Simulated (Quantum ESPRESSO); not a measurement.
## PrP under changes of volume

One of the cells (24.904 Å³/atom); the others are scaled copies at fixed shape and fractional positions:

```xyz
2
Lattice="0.0000 2.9203 2.9203 2.9203 0.0000 2.9203 2.9203 2.9203 0.0000" Properties=species:S:1:pos:R:3 pbc="T T T"
Pr    2.9203    2.9203    2.9203
P     0.0000    0.0000    0.0000
```

```yaml
Program: Quantum ESPRESSO 7.5
Functional: PBE
Potentials_or_basis: SSSP 1.3 efficiency PBE
Cutoff: 748 eV
Density_cutoff: 5987 eV
k_mesh: 8 × 8 × 8
Occupations: fermi-dirac, width 0.05 eV
Spin: collinear spin, ferromagnetic start
Starting_moments: "[2.0, 0.0] μB"
```

```tsv
volume (Å³/atom)	energy over the lowest point (meV/atom)	pressure (GPa)	moment (μB per cell)
23.887	3.87	2.3	1.95
24.396	0.00	0.7	1.96
24.904	1.08	-0.8	1.96
25.412	?	?	?
25.920	16.15	-3.3	1.97
```

What does the run at 25.412 Å³/atom give?

Energy over the lowest point 6.62 meV/atom; pressure -2.1 GPa; moment 1.97 μB per cell.

Worked out: A Birch-Murnaghan fit of order 2 (a polynomial in V^(-2/3)) to the other rows has its minimum at 24.53 Å³/atom with B0 = V·E''(V) = 73 GPa. It gives 6.61 meV/atom at 25.412 Å³/atom, against the run's 6.62, and -dE/dV = -2.4 GPa, against -2.1. A straight line through the other rows of the moment, of slope 0.009 μB per Å³/atom, gives 1.97 μB, against the run's 1.97.

Energies are extrapolated to zero smearing.

Caveats: the magnetic or orbital state may not be the lowest; without U or exact exchange the f levels are misplaced, which can close gaps and shift moments and volumes.

Timing: 5 timed runs behind this (PBE single point; inputs of 2 atoms) needed 2.9 to 4 min of wall time each (median 3.1 min), on one thread of Arm Neoverse V1. Launch command: `OMP_NUM_THREADS=1 pw.x -in pw.in > pw.out`. The hosts were shared, so the times are rough.
